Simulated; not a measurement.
# BaAlGeH: levels and charges under dearer methods

A database entry relaxed whole under r2SCAN at zero pressure (P3m1, No. 156):

```
Ba Al Ge H
1.0
     4.34566    0.00000    0.00000
    -2.17283    3.76345    0.00000
     0.00000    0.00000    5.26081
Ba Al Ge H
1 1 1 1
Direct
  0.00000 0.00000 0.00145
  0.66667 0.33333 0.54115
  0.33333 0.66667 0.45411
  0.66667 0.33333 0.86818
```

Its volume is 21.51 Å³ an atom, +0.9 % against the entry's 21.32, a measured cell (2009, 300 K).

Single points on this cell with plane-wave PAW DFT (r2SCAN 500 eV, hybrids 420 eV; fermi-dirac occupations of width 0.020 eV; no moments): r2SCAN on a 6×6×6 Γ-centred mesh; r2SCAN with spin-orbit coupling on a 6×6×6 Γ-centred mesh; HSE06 on a 6×6×4 Γ-centred mesh; PBE0 on a 6×6×4 Γ-centred mesh.

What does each level give for gap and charges?

The runs give:

```csv
level,"gap (eV), or kind",pressure (GPa),Bader charge of Ba (e),Bader charge of Al (e),Bader charge of Ge (e),Bader charge of H (e)
r2SCAN,1.04,0.0,+1.30,+1.75,-2.22,-0.82
r2SCAN with spin-orbit coupling,0.99,0.0,+1.30,+1.75,-2.23,-0.82
HSE06,1.22,-0.2,+1.29,+1.73,-2.20,-0.82
PBE0,1.80,-0.2,+1.30,+1.74,-2.22,-0.82
```

Under r2SCAN the gap is 1.04 eV, over mesh and band path. HSE06 moves it by +0.18 eV and PBE0 by +0.77 eV; PBE0 keeps its exact exchange at long range, which widens the gap over HSE06's by 0.58 eV on their common mesh. Spin-orbit coupling moves the r2SCAN gap by -0.05 eV.

Caveats: the relaxation kept the start's symmetry; HSE06 is read on its mesh and at the zone's corners, PBE0 on its mesh alone; hybrid pressures are good to a few tenths of a GPa; pressure is positive in compression.

Timing: 5 timed runs behind this (inputs of 4 atoms) took 31 s to 2.9 min of wall time each (median 65 s), on 2 threads of Intel Xeon Platinum 8488C (Sapphire Rapids). Launch command: `dft run input.yaml --threads 2 --pin off --max-ram 5632MiB --backend cpu --events-out ev --progress --plain --runs-dir out`. The hosts were shared, and the program was a development build.
